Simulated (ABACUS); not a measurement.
Here is an ABACUS 3.10.1 calculation.

The input INPUT:

```
INPUT_PARAMETERS
suffix              SnS
calculation         scf
basis_type          pw
pseudo_dir          ./
symmetry            1
dft_functional      pbe
ecutwfc             73
pseudo_rcut         10
nspin               1
nbands              24
ks_solver           dav
smearing_method     fd
smearing_sigma      0.00367493
scf_thr             1e-08
scf_nmax            100
mixing_type         broyden
mixing_beta         0.7
cal_force           1
cal_stress          1
kpar                4
```

File STRU:

```
ATOMIC_SPECIES
Sn 118.7100 Sn.upf
S 32.0600 S.upf

LATTICE_CONSTANT
1.8897261246

LATTICE_VECTORS
2.0740000000 -5.7400000000 0.0000000000
2.0740000000 5.7400000000 0.0000000000
0.0000000000 0.0000000000 4.1770000000

ATOMIC_POSITIONS
Direct

Sn
0.0
2
0.1200000000 0.8800000000 0.7500000000 1 1 1
0.8800000000 0.1200000000 0.2500000000 1 1 1

S
0.0
2
0.3490000000 0.6510000000 0.7500000000 1 1 1
0.6510000000 0.3490000000 0.2500000000 1 1 1
```

File KPT:

```
K_POINTS
0
Gamma
7 7 7 0 0 0
```

Potentials or basis: PseudoDojo NC SR 0.4.1 PBE standard, plane waves.

Command:

```bash
$ OMP_NUM_THREADS=1 mpirun -np 4 abacus > log
```

Estimate the largest force.

0.397 eV/Å.

Predict the band gap on the k mesh.

0.84 eV, indirect (least direct gap 0.97 eV).

Estimate the pressure.

-1.3 GPa.

Stress tensor (GPa, compression positive):
```
-1.83  0.00  0.00
 0.00 -0.12  0.00
 0.00  0.00 -1.84
```

Caveat: spin-orbit coupling is left out, which moves the levels of the heavy elements; an odd mesh through Γ misses points on the zone boundary, where band edges often lie; the cell was measured hot, at 905 K.

Run time: the PBE single point behind this (4 atoms in its input) took 49 s on 4 MPI ranks of Intel Xeon Platinum 8488C (Sapphire Rapids). The host was shared with other jobs, which can slow a run.
